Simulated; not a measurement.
**BeSe (F-43m), a vibration from a frozen displacement**

Theory: DFT LDA, scalar-relativistic, plane waves, PAW. Settings: plane waves to 420 eV, k-mesh 10×10×10 (Γ-centred), Gaussian smearing 0.05 eV. No spin polarisation. Energies are free energies at this smearing, counted from the undisturbed cell; pressure is positive in compression.

The undisturbed cell (as given, not relaxed at this level; it stands at 0.6 GPa):

```
Be Se
1.0
     0.00000    2.53500    2.53500
     2.53500    0.00000    2.53500
     2.53500    2.53500    0.00000
Be Se
1 1
Cartesian
  0.0000 0.0000 0.0000
  3.8025 3.8025 3.8025
```

Every Se atom is moved by x along the Cartesian unit vector (0.000, -0.707, -0.707); the cell and all other atoms stay fixed. The cell's volume is 32.58 Å³; the moved atoms weigh 78.971 u together and the others 9.012 u. Some rows repeat others by symmetry and weren't run.

| x (Å) | ΔE (meV/cell) | total force on the moved atoms along the move (eV/Å) | pressure (GPa) |
| --- | --- | --- | --- |
| -0.1000 | 41.39 | 0.8297 | 1.0001 |
| -0.0875 | 31.67 | 0.7252 | 0.9009 |
| -0.0750 | 23.26 | 0.6210 | 0.8150 |
| -0.0625 | 16.14 | 0.5170 | 0.7423 |
| -0.0500 | 10.33 | 0.4134 | 0.6829 |
| -0.0375 | 5.81 | 0.3099 | 0.6367 |
| -0.0250 | 2.58 | 0.2065 | 0.6038 |
| -0.0125 | 0.65 | 0.1032 | 0.5840 |
| 0.0000 | 0.00 | 0.0000 | 0.5774 |
| 0.0125 | 0.65 | -0.1032 | 0.5840 |
| 0.0250 | 2.58 | -0.2065 | 0.6038 |
| 0.0375 | 5.81 | -0.3099 | 0.6367 |
| 0.0500 | 10.33 | -0.4134 | 0.6829 |
| 0.0625 | 16.14 | -0.5170 | 0.7423 |
| 0.0750 | 23.26 | -0.6210 | 0.8150 |
| 0.0875 | 31.67 | -0.7252 | 0.9009 |
| 0.1000 | 41.39 | -0.8297 | 1.0001 |

What frequency belongs to this motion?

The force constant is k = −dF/dx = 8.259 eV/Å², from the parabola through x = -0.0125, 0 and 0.0125. In every cell the moved atoms swing against the rest, so the mass is μ = m₁m₂/(m₁ + m₂) = 8.089 u, and ν̃ = 521.5 cm⁻¹ × √(|k|/μ) = 527 cm⁻¹. To first order in x, and within 1 %, the force on every atom lies along the move and, within each of the two groups, in proportion to the atom's mass, so this is itself a mode at the zone centre of this cell, taken without macroscopic field (the transverse frequency in a polar insulator).

How far does the harmonic law reach?

At x = -0.100 Å, kx²/2 = 41.30 meV against the computed 41.39 meV (+0.2 %): the well is still close to harmonic there.

The pressure changes with x². What does that say about the frequency under compression?

With E = k(V)x²/2, k ∝ V^(−2γ) and x scaling with the cell as V^(1/3), P − P0 = −∂E/∂V = (2γ − 2/3) ΔE/V. At x = 0.0250 Å, V(P − P0) = 32.58 × 0.02637 / 160.2 eV = 5.36 meV and ΔE = 2.58 meV, so γ = 1/3 + V(P − P0)/(2ΔE) = 1.37. This is the Grüneisen parameter of the motion under uniform scaling of the cell: shrinking the cell evenly by 1 % in volume raises the frequency by about 1.37 %.

Timing: 8 of the runs behind this (LDA single point; inputs of 2 atoms) took 1.8 to 9.3 s of wall time each (median 9.2 s), on one thread (processor not recorded). The program was a development build.
